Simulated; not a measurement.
Single points with PBEsol, PAW, spin-restricted, at the geometries given.

Task: Rank them by the largest positive Bader charge, smallest first.
A.
CdF2 (420 eV, 8×8×8 mesh on the cell that ran, as a rule the primitive one, cold 0.0759 eV)
```cif
data_structure
_symmetry_space_group_name_H-M 'Fm-3m'
_symmetry_Int_Tables_number 225
_cell_length_a 5.3642
_cell_length_b 5.3642
_cell_length_c 5.3642
_cell_angle_alpha 90.000
_cell_angle_beta 90.000
_cell_angle_gamma 90.000
_cell_volume 154.35
loop_
_atom_site_label
_atom_site_type_symbol
_atom_site_symmetry_multiplicity
_atom_site_Wyckoff_symbol
_atom_site_fract_x
_atom_site_fract_y
_atom_site_fract_z
_atom_site_occupancy
Cd1 Cd 4 a 0.00000 0.00000 0.00000 1
F1 F 8 c 0.25000 0.75000 0.75000 1
```
B.
Cs2TiCl6 (420 eV, 5×5×5 mesh on the cell that ran, as a rule the primitive one, fermi-dirac 0.1 eV)
```
Ti Cs Cl
1.0
     0.00000    5.17314    5.17314
     5.17314    0.00000    5.17314
     5.17314    5.17314    0.00000
Ti Cs Cl
1 2 6
Direct
  0.00000 0.00000 0.00000
  0.25000 0.25000 0.25000
  0.75000 0.75000 0.75000
  0.77000 0.23000 0.23000
  0.23000 0.77000 0.23000
  0.23000 0.77000 0.77000
  0.77000 0.23000 0.77000
  0.23000 0.23000 0.77000
  0.77000 0.77000 0.23000
```
C.
K2ReI6 (420 eV, 6×6×6 mesh on the cell that ran, as a rule the primitive one, fermi-dirac 0.1199 eV)
```cif
data_structure
_symmetry_space_group_name_H-M 'Fm-3m'
_symmetry_Int_Tables_number 225
_cell_length_a 10.8437
_cell_length_b 10.8437
_cell_length_c 10.8437
_cell_angle_alpha 90.000
_cell_angle_beta 90.000
_cell_angle_gamma 90.000
_cell_volume 1275.08
loop_
_atom_site_label
_atom_site_type_symbol
_atom_site_symmetry_multiplicity
_atom_site_Wyckoff_symbol
_atom_site_fract_x
_atom_site_fract_y
_atom_site_fract_z
_atom_site_occupancy
K1 K 8 c 0.25000 0.75000 0.75000 1
Re1 Re 4 a 0.00000 0.00000 0.00000 1
I1 I 24 e 0.24300 0.00000 0.00000 1
```

Result: C (+0.84 e), A (+1.46 e), B (+1.99 e).

Origins: K2ReI6, a known structure type with other elements, at an estimated volume; Cs2TiCl6, a database entry at a rescaled volume; CdF2, a database entry at a rescaled volume. Caveats for one or more cells: odd electron count without spin polarisation, so a magnetic state may lie lower.

Time and hardware: 3 timed runs behind this (inputs of 3 to 9 atoms) took 17 s to 2.2 min of wall time each, on one thread (processor not recorded). The program was a development build.
